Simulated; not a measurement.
## TiRh: equation of state with PBEsol

TiRh:

```xyz
2
Lattice="2.9880 0.0000 0.0000 0.0000 2.9880 0.0000 0.0000 0.0000 3.3500" Properties=species:S:1:pos:R:3 pbc="T T T"
Rh    0.0000    0.0000    0.0000
Ti    1.4940    1.4940    1.6750
```

```json
{
 "Program": "unnamed code",
 "Task": "equation of state",
 "Functional": "PBEsol",
 "Potentials or basis": "all-electron LAPW, scalar-relativistic",
 "Basis error allowed": "0.0005 eV/atom",
 "k mesh": "9 × 9 × 8",
 "Occupations": "fermi-dirac, width 0.05 eV",
 "Spin": "no spin polarisation"
}
```

| Item | Value |
| --- | --- |
| Equilibrium volume | 14.44 Å³/atom |
| Bulk modulus at fixed shape and positions | 209 GPa |
| Pressure derivative of the bulk modulus | 4.4 |

Energy against volume, from the lowest point:
| volume (Å³/atom) | energy (meV/atom) |
| --- | --- |
| 14.057 | 6.77 |
| 14.356 | 0.00 |
| 14.656 | 1.60 |
| 14.955 | 10.69 |
| 15.254 | 26.47 |
| 15.553 | 48.23 |
| 15.852 | 75.33 |

All runs of the series together: 2.7 min on 1 thread of Arm Neoverse V2, with other jobs on the host.

Caveat: the cell was scaled at fixed shape and fractional positions, which overstates the stiffness of a crystal with free parameters, most of all of layers and chains.
